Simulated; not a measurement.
A plane-wave DFT run (scalar-relativistic PAW potentials unless the input names others): input and command.

```yaml
crystal:
  lattice:
    - [0.0, 6.1665861508, 0.0]
    - [6.2270969294, 1.5416465377, 0.0062237302]
    - [1.3979837218, 3.0832930754, -5.7089372605]
  atoms:
    - { symbol: Ge, position: [0.6658493994, 0.6865127543, 0.3245238555], spin: 0.143 }
    - { symbol: Ga, position: [0.1721631939, 0.6829939244, 0.31417665] }
    - { symbol: Ga, position: [0.3278368061, 0.3170060756, 0.68582335] }
    - { symbol: Ga, position: [0.8278368061, 0.3170060756, 0.68582335] }
    - { symbol: Ga, position: [0.147599284, 0.8201473953, 0.7947277344] }
    - { symbol: Ga, position: [0.647599284, 0.8201473953, 0.7947277344] }
    - { symbol: Ga, position: [0.852400716, 0.1798526047, 0.2052722656] }
    - { symbol: Ga, position: [0.352400716, 0.1798526047, 0.2052722656] }
    - { symbol: O, position: [0.6316853409, 0.0244449305, 0.2411657797], spin: 0.143 }
    - { symbol: O, position: [0.11966808, 0.0079505918, 0.256688544] }
    - { symbol: O, position: [0.38033192, 0.9920494082, 0.743311456] }
    - { symbol: O, position: [0.88033192, 0.9920494082, 0.743311456] }
    - { symbol: O, position: [0.3151824374, 0.6607389569, 0.5417429322], spin: 0.143 }
    - { symbol: O, position: [0.8052161727, 0.6601867135, 0.5547392387], spin: 0.143 }
    - { symbol: O, position: [0.684281716, 0.3343445224, 0.4489108063], spin: 0.143 }
    - { symbol: O, position: [0.1953194799, 0.3473905684, 0.4356657559] }
    - { symbol: O, position: [0.472846394, 0.3270182639, 0.89079808] }
    - { symbol: O, position: [0.972846394, 0.3270182639, 0.89079808] }
    - { symbol: O, position: [0.5416335862, 0.6785897443, 0.1036132493], spin: 0.143 }
    - { symbol: O, position: [0.0359994331, 0.6660143343, 0.1096620444], spin: 0.143 }
  host:
    lattice:
      - [6.2270969294, -1.5416465377, 0.0062237302]
      - [6.2270969294, 1.5416465377, 0.0062237302]
      - [-1.3979837218, 0.0, 5.7089372605]
    atoms:
      - { symbol: Ga, position: [0.3414969622, 0.3414969622, 0.68582335] }
      - { symbol: Ga, position: [0.6585030378, 0.6585030378, 0.31417665] }
      - { symbol: Ga, position: [0.9100736977, 0.9100736977, 0.2052722656] }
      - { symbol: Ga, position: [0.0899263023, 0.0899263023, 0.7947277344] }
      - { symbol: O, position: [0.5039752959, 0.5039752959, 0.743311456] }
      - { symbol: O, position: [0.4960247041, 0.4960247041, 0.256688544] }
      - { symbol: O, position: [0.8263047158, 0.8263047158, 0.4356657559] }
      - { symbol: O, position: [0.1736952842, 0.1736952842, 0.5643342441] }
      - { symbol: O, position: [0.163509132, 0.163509132, 0.10920192] }
      - { symbol: O, position: [0.836490868, 0.836490868, 0.89079808] }
basis:
  ecutwfc: 420
  xc_grid: 2
kpoints:
  mp_grid: { grid: [2, 2, 2], shift: [0.5, 0.5, 0.5] }
hamiltonian:
  xc: pbe
scf:
  occupations: { method: gaussian, width: 0.01 }
  mixing: { algorithm: broyden, beta: 0.5, ndim: 16 }
output:
  forces: true
  eigenvalues: true
magnetization:
  spin_polarized: true
relax:
  adjacent_minimum: "off"
  f_tol: 0.025
  max_steps: 45
```

```bash
dft run input.yaml --threads 4 --pin off --max-ram 8192MiB --backend cpu --events-out ev --progress --plain --runs-dir out
```

Abridged log:
```
Pseudopotentials: kind: paw
Pseudopotential: Ge, paw, valence charge 14, recommended cutoff 420 eV (normal)
Pseudopotential: Ga, paw, valence charge 13, recommended cutoff 420 eV (normal)
Pseudopotential: O, paw, valence charge 6, recommended cutoff 420 eV (normal)
Functional definition: PBE
Crystal: 20 atoms, lattice volume = 219.276 Å³
Basis set: ecut = 420 eV, 4295 PW (Γ), exchange–correlation on 90×90×90 points (8 copies of the dense FFT grid, shifted against one another)
Bands: 110, of which v1, the nominal top of the filled ones, is band 89 counted from 1 (88 counted from 0)
Symmetry: 1 space group operations
Space group: P1 (ITA 1), of the structure as read, at distance tolerance 6.0e-5 Å
Magnetic group: BNS 1.1 (UNI 1), of the structure as read, at distance tolerance 6.0e-5 Å
k-points: 4 of 8 (time reversal used)
Initial density: superposition of atomic densities (chi_scale 0.1, normalization cell, long waves kept (reshape's long-wave potential 0.05 eV rms))
Starting moments: Σ|m| = 1.001 μB on 7 of 20 sites
Initial wavefunctions: pseudopotential atomic-orbital guess
Functional: x = pbe(κ = 0.804, μ = 0.21951497), c = pbe(β = 0.06672455)
SCF iter   1: F=—  HF=-37594.016753 eV  |F-HF|=—  |Δ(HF+E_count)|=         —  Δρ=5.40e-2 (↑5.08e-2 ↓5.40e-2) dr2=1.27e1  dr2_m=1.23e-1  M=0.000 μB ∫|m|=0.204 μB  β_m=0.50  ethr=3.10e-3  ⟨swp⟩=6.0  Hψ=3524  notcnv=0  defer=14
spin=Collinear: Resta preconditioning applied to the charge; magnetization (m = ρ↑ − ρ↓) channel mixes plain (no charge-response kernel on spin).
SCF iter   2: F=—  HF=-37590.436836 eV  |F-HF|=—  |Δ(HF+E_count)|=    3.58e0  Δρ=2.34e-2 (↑2.26e-2 ↓2.34e-2) dr2=2.15e0  dr2_m=3.69e-2  M=0.000 μB ∫|m|=0.129 μB  β_m=0.50  ethr=3.10e-3  ⟨swp⟩=2.0  Hψ=1705  notcnv=0  defer=112  κ⁻¹=1.0e0(r=1)
SCF iter   3: F=—  HF=-37589.706545 eV  |F-HF|=—  |Δ(HF+E_count)|=   7.30e-1  Δρ=9.15e-3 (↑9.15e-3 ↓8.96e-3) dr2=4.20e-1  dr2_m=1.15e-2  M=0.000 μB ∫|m|=0.084 μB  β_m=0.50  ethr=1.22e-3  ⟨swp⟩=2.0  Hψ=828  notcnv=0  defer=112  κ⁻¹=7.1e-2(r=2)
SCF iter   4: F=—  HF=-37589.628999 eV  |F-HF|=—  |Δ(HF+E_count)|=   7.75e-2  Δρ=2.96e-3 (↑2.64e-3 ↓2.96e-3) dr2=3.14e-2  dr2_m=3.77e-3  M=0.000 μB ∫|m|=0.054 μB  β_m=0.50  ethr=2.37e-4  ⟨swp⟩=2.0  Hψ=1400  notcnv=0  defer=112  κ⁻¹=1.0e-2(r=3)
SCF iter   5: F=—  HF=-37589.648398 eV  |F-HF|=—  |Δ(HF+E_count)|=   1.94e-2  Δρ=1.85e-3 (↑1.85e-3 ↓1.80e-3) dr2=1.21e-2  dr2_m=1.30e-3  M=0.000 μB ∫|m|=0.035 μB  β_m=0.50  ethr=1.77e-5  ⟨swp⟩=3.0  Hψ=1506  notcnv=0  defer=112  κ⁻¹=6.4e-4(r=4)
SCF iter   6: F=—  HF=-37589.659573 eV  |F-HF|=—  |Δ(HF+E_count)|=   1.12e-2  Δρ=5.57e-4 (↑5.30e-4 ↓5.57e-4) dr2=2.76e-4  dr2_m=4.62e-4  M=0.000 μB ∫|m|=0.023 μB  β_m=0.50  ethr=6.85e-6  ⟨swp⟩=2.2  Hψ=1474  notcnv=0  defer=112
Mixer restart at iter 6: flushing history
spin-set hold released at iteration 6 (site moments contracting): the magnetisation degrees of freedom join the quasi-Newton model from the next iteration; the mixer history was flushed
   ...
Free energy (F): -37590.060512 eV
Harris-Foulkes:  -37590.060512 eV  (|F-HF|=4.24e-8)
Internal energy: -37590.060512 eV  (E = F + TS)
E sigma→0 (E₀):  -37590.060512 eV
Fermi energy:    11.326642 eV
--- Forces (eV/Å), atoms counted from 1 ---
  atom   1  Ge     0.00293140    -0.00014476     0.00163416
  atom   2  Ga     0.00051869    -0.00065910    -0.00015566
  atom   3  Ga    -0.00079078    -0.00026436    -0.00055612
  atom   4  Ga    -0.00028367     0.00059140    -0.00056079
  atom   5  Ga     0.00089962     0.00029652     0.00022306
  atom   6  Ga     0.00058445    -0.00153216     0.00000638
  atom   7  Ga    -0.00134360     0.00043874     0.00010686
  atom   8  Ga    -0.00172557     0.00064224     0.00038906
  atom   9  O     -0.00001632    -0.00005059    -0.00107387
  atom  10  O      0.00133068    -0.00105801    -0.00007851
  atom  11  O     -0.00039783     0.00098268    -0.00046886
  atom  12  O     -0.00019905     0.00121921     0.00102177
  atom  13  O     -0.00132014     0.00057003    -0.00018363
  atom  14  O     -0.00167142    -0.00037157     0.00043178
  atom  15  O      0.00239421     0.00034292    -0.00043182
  atom  16  O      0.00044772    -0.00095972    -0.00177847
  atom  17  O      0.00083561     0.00017717     0.00107940
  atom  18  O     -0.00115304    -0.00020330     0.00029774
  atom  19  O     -0.00105624    -0.00021010     0.00053402
  atom  20  O     -0.00009502     0.00016758    -0.00053078
--- Relaxed structure (7 steps of the walk, 7 accepted, 0 SCFs on fresh bases) ---
  F+E_penalty+E_count = -37590.06051173 eV   max|allowed force component| = 2.937e-3 eV/Å
  atoms:
    - { symbol: Ge, position: [0.67284202, 0.68186944, 0.31303853] }
    - { symbol: Ga, position: [0.17251609, 0.68242136, 0.31457841] }
    - { symbol: Ga, position: [0.32749020, 0.31642446, 0.68765201] }
    - { symbol: Ga, position: [0.82916548, 0.31730084, 0.68766451] }
    - { symbol: Ga, position: [0.14929885, 0.82209709, 0.79178760] }
    - { symbol: Ga, position: [0.65000126, 0.82236668, 0.79211187] }
    - { symbol: Ga, position: [0.85581372, 0.17965486, 0.20235203] }
    - { symbol: Ga, position: [0.35250244, 0.18228760, 0.20402180] }
    - { symbol: O, position: [0.62198569, 0.00395064, 0.25523842] }
    - { symbol: O, position: [0.12283368, 0.00646999, 0.25388356] }
    - { symbol: O, position: [0.38100031, 0.99379096, 0.74347643] }
    - { symbol: O, position: [0.88194037, 0.99504732, 0.74100120] }
    - { symbol: O, position: [0.31302031, 0.65519073, 0.55846830] }
    - { symbol: O, position: [0.80451170, 0.65521468, 0.55937346] }
    - { symbol: O, position: [0.69669096, 0.35086589, 0.43182398] }
    - { symbol: O, position: [0.19590958, 0.34868475, 0.43567255] }
    - { symbol: O, position: [0.47437124, 0.32978252, 0.88904341] }
    - { symbol: O, position: [0.97374617, 0.33130014, 0.88959856] }
    - { symbol: O, position: [0.53280930, 0.67294983, 0.10982660] }
    - { symbol: O, position: [0.02057961, 0.67364465, 0.11014126] }
```

Apart from outputs and empty bands, the input differs from a reference run on usual settings in scf.mixing.algorithm: not typed → "broyden"; scf.mixing.beta: not typed → 0.5; scf.mixing.ndim: not typed → 16. The reference, at the same start, ended its own course with largest force 0.003 eV/Å, gap on the mesh 0.34 eV. This run converged in 48 SCF iterations over all its steps (reference: 47) with an energy at zero smearing within 0.01 meV/atom of the reference's, largest force 0.003 eV/Å, gap on the mesh 0.34 eV.

It took 58 s on 4 threads of Arm Neoverse V1 (shared host), peak memory 0.82 GiB.